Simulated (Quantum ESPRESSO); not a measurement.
Runs of Quantum ESPRESSO 7.5 on TiClO. It takes space group Pmmn (No. 59, orthorhombic). Conventional cell: a = 3.380 Å, b = 3.790 Å, c = 8.030 Å, α = 90.00°, β = 90.00°, γ = 90.00°. Ti (site symmetry mm2) has 2 O at 1.95 Å as nearest neighbours. Cl (site symmetry mm2) has 2 Ti at 2.32 Å as nearest neighbours. O (site symmetry mm2) is surrounded by 2 Ti at 1.95 Å. 

```tsv
task	level	potentials or basis	form of the LDA correlation	gap on the mesh (eV)	pressure (GPa)	V0 of scaled cells (Å³/atom)	B0 (GPa)	largest force (eV/Å)
equation of state	LDA	GBRV 1.5 LDA	PZ81	-	-	(b)	(a)	-
band structure	PBEsol	GBRV 1.5 PBEsol	-	none	-1.8	-	-	1.82
band structure	LDA	GBRV 1.5 LDA	PZ81	none	-5.1	-	-	1.91
equation of state	PBEsol	GBRV 1.5 PBEsol	-	-	-	16.88	114	-
```

Alike in all rows: no spin polarisation; cell as given; k mesh 8 × 7 × 4; cutoff (eV) 612; smearing fermi-dirac 0.05 eV.

Problem. Estimate the missing entries.

Solution. (a) 124; (b) 16.39.

Caveats: the cell's inner coordinates are idealised or old, which leaves forces on the atoms; the cell was scaled at fixed shape and fractional positions, which overstates the stiffness of a crystal with free parameters, most of all of layers and chains (some runs); this functional lacks dispersion, which binds the layers, so the pressure and a relaxed spacing across them are unreliable (some runs); semilocal functionals often make such compounds metallic where correlation or magnetic order opens a gap, which also shifts bond lengths (some runs).

A k mesh can miss the band edges.

A gap of «none» marks a metal or a gap under the smearing width.

Not every run made on this cell is shown here.

Wall time of the runs with 6 atoms in the input: PBEsol band structure, 2.8 min; LDA band structure, 2.8 min; PBEsol equation of state, 9.8 min; LDA equation of state, 17 min. They ran on 2 MPI ranks of various Arm Neoverse processors. Launch command of the longest: `OMP_NUM_THREADS=1 mpirun -n 2 pw.x -nk 2 -in pw.in > pw.out`. This isn't a like-for-like benchmark. The hosts were shared with other jobs, which can slow a run.
